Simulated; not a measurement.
The system is SnAs.

```
CELL_PARAMETERS angstrom
0.00000 2.84050 2.84050
2.84050 0.00000 2.84050
2.84050 2.84050 0.00000
ATOMIC_POSITIONS crystal
Sn 0.00000 0.00000 0.00000
As 0.50000 0.50000 0.50000
```

A run of the program on this cell left the log below. Logs are shortened: lines on timing, memory, paths and dates and some standing lists are left out, and cuts for length are marked.

```text
Warning: RAYON_NUM_THREADS=2 ignored (pool sized by the plan → 2); use --threads N
Engine: dft, aarch64-unknown-linux-gnu
Pseudopotentials: kind: paw
Pseudopotential: Sn, paw, valence charge 14, recommended cutoff 420 eV (normal), Sn.paw
Pseudopotential: As, paw, valence charge 15, recommended cutoff 420 eV (normal), As.paw
Functional definition: PBE
  parameter kappa = 0.804
  parameter beta = 0.06672455060314922
  exchange = pbe_x(kappa = kappa, mu = beta*pi^2/3)
  correlation = pbe_c(beta = beta)
Crystal: 2 atoms, lattice volume = 45.837 Å³
Basis set: ecut = 420 eV, 893 PW (Γ), exchange–correlation on 54×54×54 points (8 copies of the dense FFT grid, shifted against one another)
Bands: 19, of which v1, the nominal top of the filled ones, is band 15 counted from 1 (14 counted from 0)
Symmetry: 48 space group operations
Space group: Fm-3m (ITA 225), of the structure as read, at distance tolerance 3.6e-5 Å
k-points: 29 of 512
Non-local potential: Sn, projectors of the file, l = 0: 2, l = 1: 2, l = 2: 2, l = 3: 2
Non-local potential: As, projectors of the file, l = 0: 2, l = 1: 2, l = 2: 3, l = 3: 1
PAW form: soft (Blöchl's): semilocal exchange-correlation on the pseudo side does not see the compensation charge
PAW one-centre angular grid: Sn, 590 points (default); XC on 64 Gauss nodes
PAW one-centre angular grid: As, 590 points (default); XC on 64 Gauss nodes
Initial density: superposition of atomic densities (neutral atoms: chi_scale 0, normalization atom), corrected by the library's trained network
Initial wavefunctions: pseudopotential atomic-orbital guess
Functional: x = pbe(κ = 0.804, μ = 0.2195149727645171), c = pbe(β = 0.06672455060314922)
SCF iter   1: F=—  HF=-10880.388406 eV  |F-HF|=—  |Δ(HF+E_count)|=         —  Δρ=9.30e-4  dr2=2.62e-4  ethr=1.77e-3  ⟨swp⟩=6.0  Hψ=2717  notcnv=0
preconditioner: auto → Kerker (q_TF=auto, 2.528 Å⁻¹)  [metal: Δε(μ)=0.008 eV  Ē_g=18.514 eV  σ=0.029 eV  W_gap=0.16  n_scr=14 (ndim 8)  ℏωp=23.9 eV  f_vac=0.000  D(μ)=3.62/eV (n_scr^D=50)]
SCF iter   2: F=—  HF=-10880.387678 eV  |F-HF|=—  |Δ(HF+E_count)|=   7.28e-4  Δρ=4.00e-4  dr2=7.83e-5  ethr=9.03e-7  ⟨swp⟩=2.2  Hψ=1096  notcnv=0
SCF iter   3: F=—  HF=-10880.387688 eV  |F-HF|=—  |Δ(HF+E_count)|=   1.00e-5  Δρ=2.18e-4  dr2=2.38e-5  ethr=2.70e-7  ⟨swp⟩=2.0  Hψ=809  notcnv=0
SCF iter   4: F=—  HF=-10880.387706 eV  |F-HF|=—  |Δ(HF+E_count)|=   1.80e-5  Δρ=8.69e-5  dr2=2.64e-6  ethr=8.21e-8  ⟨swp⟩=2.0  Hψ=815  notcnv=0
SCF iter   5: F=—  HF=-10880.387706 eV  |F-HF|=—  |Δ(HF+E_count)|=   4.46e-8  Δρ=4.27e-5  dr2=5.34e-7  ethr=9.10e-9  ⟨swp⟩=2.2  Hψ=867  notcnv=0
SCF iter   6: F=-10880.387706 eV  HF=-10880.387706 eV  |F-HF|=2.18e-8  |Δ(HF+E_count)|=   8.48e-8  Δρ=7.92e-6  dr2=4.08e-8  ethr=3.45e-10  ⟨swp⟩=4.4  Hψ=2403  notcnv=0
SCF 1 converged in 6 iterations: F = -10880.387706 eV  dr2 = 4.08e-8
  greatest PAW one-centre occupation: 0.999 electrons in one spin orbital (limit 2), on the As atom at site 1 (counted from 0), in its partial waves of l = 2
SCF converged after 6 iterations
Free energy (F): -10880.387706 eV
Harris-Foulkes:  -10880.387706 eV  (|F-HF|=2.18e-8)
Internal energy: -10880.386185 eV  (E = F + TS)
E sigma→0 (E₀):  -10880.386946 eV
Entropy (-TS):   -0.001521 eV (-0.761 meV/atom)
Fermi energy:    11.389802 eV
--- Per-component energies (eV) ---
  E_band       = -287.885680
  E_kinetic    = 290.926630
  E_local      = -2439.676706  (includes V_loc(G=0)·N_el)
  E_nonlocal   = -702.800617
  E_hartree    = 1431.698762
  E_xc         = -462.513373
  E_vxc        = -176.329989  (∫ρ·V_xc dr)
  E_paw        = -5971.694033  (= ΣΔE_a)
  E_vpaw       = -123.406941  (= ΣTr[D̂ρ^β])
  E_aug_tail   = 0.000008  (compensation charges beyond the density's cutoff)
  E_ewald      = -3026.326858
  E_smearing   = -0.001521  (= −TS)
  E_closure    = -0.000000  (closes the sum)
  Σ components = -10880.387706   (vs F -10880.387706, Δ=0.00e0)
--- Forces (eV/Å), atoms counted from 1 ---
  atom   1  Sn     0.00000000    -0.00000000     0.00000000
  atom   2  As     0.00000000     0.00000000     0.00000000
  max |Σ_I F_I| component: 3.22e-30 eV/Å
--- Stress (GPa, compression-positive) ---
        4.880087      -0.000000      -0.000000
       -0.000000       4.880087      -0.000000
       -0.000000      -0.000000       4.880087
  P = ⅓ Tr σ = 4.8801 GPa (48.801 kbar)
--- Band table (eV; the first three rows and the last of 29) ---
  k-point 0: bands = ["-24.0561", "-24.0561", "-24.0494", "-24.0494", "-24.0494", "-10.1354", "-10.1354", "-10.1270", "-10.1270", "-10.1270", "-1.8964", "8.9696", "10.3335", "10.3335", "10.3335", "17.0553", "17.0553", "17.0553", "17.4927"]
  k-point 1: bands = ["-24.0560", "-24.0560", "-24.0493", "-24.0493", "-24.0493", "-10.1376", "-10.1376", "-10.1265", "-10.1240", "-10.1240", "-1.7052", "7.5331", "10.3551", "10.3551", "11.3876", "15.9935", "15.9935", "16.0592", "17.5446"]
  k-point 2: bands = ["-24.0558", "-24.0558", "-24.0491", "-24.0489", "-24.0489", "-10.1440", "-10.1440", "-10.1254", "-10.1154", "-10.1154", "-1.1485", "5.5445", "10.4550", "10.4550", "12.1849", "14.4886", "14.4886", "14.9656", "18.0867"]
  k-point 28: bands = ["-24.0563", "-24.0553", "-24.0488", "-24.0488", "-24.0476", "-10.1740", "-10.1358", "-10.1172", "-10.1172", "-10.0918", "1.0480", "4.3404", "6.5077", "6.5077", "12.4115", "13.6923", "17.4786", "17.4786", "20.5056"]
```

Question: What input gives this log?

Answer: Single point with PBE, no spin polarisation. The files as run (others can give the same):

input.yaml
```yaml
crystal:
  lattice:
    - [0.0, 2.8405, 2.8405]
    - [2.8405, 0.0, 2.8405]
    - [2.8405, 2.8405, 0.0]
  atoms:
    - { symbol: Sn, position: [0.0, 0.0, 0.0] }
    - { symbol: As, position: [0.5, 0.5, 0.5] }
hamiltonian:
  xc: pbe
  pseudopotentials: { kind: paw }
kpoints:
  mp_grid: { grid: [8, 8, 8] }
scf:
  occupations: { method: gaussian, width: 0.029 }
output:
  forces: true
  stress: true
  eigenvalues: true
```

Potentials or basis: built-in PAW.
Run with:
```sh
$ dft run input.yaml --threads 2 --pin off --max-ram 5632MiB --backend cpu --events-out ev --progress --plain --runs-dir out
```

Run time: the PBE single point behind this (2 atoms in its input) took 0.85 s of wall time on 2 threads of Arm Neoverse V1, with a peak memory of 0.32 GiB. The host was shared with other jobs. The program was a development build.
